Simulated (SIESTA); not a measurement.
# PbO (Litharge) under changes of volume

One of the cells (19.940 Å³/atom); the others are scaled copies at fixed shape and fractional positions:

```xyz
4
Lattice="3.9900 0.0000 0.0000 0.0000 3.9900 0.0000 0.0000 0.0000 5.0100" Properties=species:S:1:pos:R:3 pbc="T T T"
Pb    1.9950    0.0000    3.8076
Pb    0.0000    1.9950    1.2024
O     1.9950    1.9950    0.0000
O     0.0000    0.0000    0.0000
```

```yaml
Program: SIESTA 5.4.2
Functional: LDA
Potentials_or_basis: PseudoDojo 0.4 standard (LDA files)
Basis: DZP (energy shift 0.003 Ry; two zetas on semicore shells)
Grid_cutoff: 800 Ry
Energy_shift: 0.003 Ry
k_mesh: 7 × 7 × 6
Occupations: fermi-dirac, width 0.05 eV
Spin: no spin polarisation
```

```csv
volume (Å³/atom),energy over the lowest point (meV/atom),pressure (GPa),gap on the mesh (eV),largest force (eV/Å)
18.744,14.65,5.2,1.25,0.781
19.142,4.60,2.9,1.28,0.438
19.541,0.00,0.8,1.32,0.122
19.940,?,?,?,?
20.339,4.95,-2.7,1.37,0.438
20.738,13.49,-4.1,1.40,0.685
21.136,25.45,-5.4,1.42,0.914
```

What does the run at 19.940 Å³/atom give?

Energy over the lowest point 0.32 meV/atom; pressure -1.0 GPa; gap on the mesh 1.35 eV; largest force 0.169 eV/Å.

Worked out: A Birch-Murnaghan fit of order 3 (a polynomial in V^(-2/3)) to the other rows has its minimum at 19.71 Å³/atom with B0 = V·E''(V) = 92 GPa and B' = 4.7 at fixed shape and positions, which overstates the stiffness. It gives 0.30 meV/atom at 19.940 Å³/atom, against the run's 0.32, and -dE/dV = -1.0 GPa, against -1.0. A straight line through the other rows of the gap, of slope 1.43 eV per unit of ln V, gives 1.34 eV, against the run's 1.35.

Energies are extrapolated to zero smearing.

Caveats: spin-orbit coupling is left out, which as a rule narrows the gap of such compounds by several tenths of an eV; an odd mesh through Γ misses points on the zone boundary, where band edges often lie; the basis of atomic orbitals isn't converged, which shifts pressures, moduli and gaps.

Time and hardware: 7 timed runs behind this (LDA single point; inputs of 4 atoms) needed 92 s to 1.8 min of wall time each (median 1.7 min), on one thread of Arm Neoverse V1. Launch command of the longest: `siesta PbO.fdf > PbO.out 2>&1`. The hosts were shared with other jobs.
